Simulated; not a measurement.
# Relaxing LiZn

Method: DFT r2SCAN, scalar-relativistic, plane waves, PAW.

The start is a database structure of LiZn, space group Fd-3m (No. 227).

Input of the last, converged step (default PAW datasets):

```yaml
crystal:
  lattice:
    - [0.0, 3.111, 3.111]
    - [3.111, 0.0, 3.111]
    - [3.111, 3.111, 0.0]
  atoms:
    - { symbol: Li, position: [0.5, 0.5, 0.5] }
    - { symbol: Li, position: [0.75, 0.75, 0.75] }
    - { symbol: Zn, position: [0.0, 0.0, 0.0] }
    - { symbol: Zn, position: [0.25, 0.25, 0.25] }
basis:
  ecutwfc: 500
kpoints:
  mp_grid: { grid: [14, 14, 14] }
hamiltonian:
  xc: r2scan
scf:
  occupations: { method: gaussian, width: 0.1 }
output:
  forces: true
  stress: true
  eigenvalues: true
relax:
  adjacent_minimum: "off"
  f_tol: 0.01
  max_steps: 80
  cell: { stress_tol: 0.05 }
```

Launched as:

```bash
dft run input.yaml --threads 1 --pin off --max-ram 3072MiB --backend cpu --events-out ev --progress --plain --runs-dir out
```

Time: 99 s on 1 thread of Arm Neoverse V2, with other jobs on the host, peak memory 0.64 GiB.

End of the output:

```
SCF converged after 6 iterations
Free energy (F): -7062.450606 eV
Harris-Foulkes:  -7062.450606 eV  (|F-HF|=6.37e-12)
Internal energy: -7062.443754 eV  (E = F + TS)
E sigma→0 (E₀):  -7062.447180 eV
Entropy (-TS):   -0.006852 eV (-1.713 meV/atom)
Fermi energy:    6.670028 eV
--- Per-component energies (eV) ---
  E_band       = -153.934022
  E_kinetic    = 305.936879
  E_local      = -3856.104924  (includes V_loc(G=0)·N_el)
  E_nonlocal   = 1157.120187
  E_hartree    = 1602.331201
  E_xc         = -270.537348
  E_vxc        = -140.616129  (∫ρ·V_xc dr)
  E_paw        = -3732.508631  (= ΣΔE_a)
  E_vpaw       = -833.614038  (= ΣTr[D̂ρ^β])
  E_aug_tail   = -0.000275  (compensation charges beyond the density's cutoff)
  E_vtau       = 8.681875  (kinetic-family band-sum trace: ∫τ·v_τ [+ j·A + Jᵃ·Aᵃ] dr)
  E_ewald      = -2268.315604
  E_core_change = -0.365237  (= ΣΔE_core)
  E_smearing   = -0.006852  (= −TS)
  E_closure    =  0.000000  (closes the sum)
  Σ components = -7062.450606   (vs F -7062.450606, Δ=0.00e0)
--- Forces (eV/Å), atoms counted from 1 ---
  atom   1  Li     0.00000000     0.00000000     0.00000000
  atom   2  Li     0.00000000     0.00000000     0.00000000
  atom   3  Zn     0.00000000     0.00000000     0.00000000
  atom   4  Zn     0.00000000     0.00000000     0.00000000
  max |Σ_I F_I| component: 6.01e-17 eV/Å
--- Stress (GPa, compression-positive) ---
       -0.012361       0.000000       0.000000
        0.000000      -0.012361       0.000000
        0.000000       0.000000      -0.012361
  P = ⅓ Tr σ = -0.0124 GPa (-0.124 kbar)
--- Relaxed structure (4 steps of the walk, 4 accepted, 1 SCFs on fresh bases) ---
  F+E_penalty+E_count = -7062.45060554 eV   max|allowed force component| = 1.356e-16 eV/Å   (the final SCF, on the basis selected at the relaxed cell)
  cell:  # Å, volume = 56.6519 Å³
    - [0.000000, 3.048327, 3.048327]
    - [3.048327, 0.000000, 3.048327]
    - [3.048327, 3.048327, 0.000000]
  atoms:
    - { symbol: Li, position: [0.5, 0.5, 0.5] }
    - { symbol: Li, position: [0.75, 0.75, 0.75] }
    - { symbol: Zn, position: [0.000000, 0.000000, 0.000000] }
    - { symbol: Zn, position: [0.25, 0.25, 0.25] }
```

Absolute energies hang on the potentials; compare differences alone.

The result has space group Fd-3m (No. 227). Li is coordinated by 4 Zn at 2.64 Å, 4 Li at 2.64 Å and 6 Zn at 3.05 Å; Zn has 4 Zn at 2.64 Å, 4 Li at 2.64 Å and 6 Li at 3.05 Å.

Against the elements it lies at -0.21 eV/atom. Formation energies are uncorrected and refer to the elements' standard structures at the same level.

For metals, differences of a few meV/atom aren't resolved.

A structure relaxed within its symmetry needn't be a true minimum.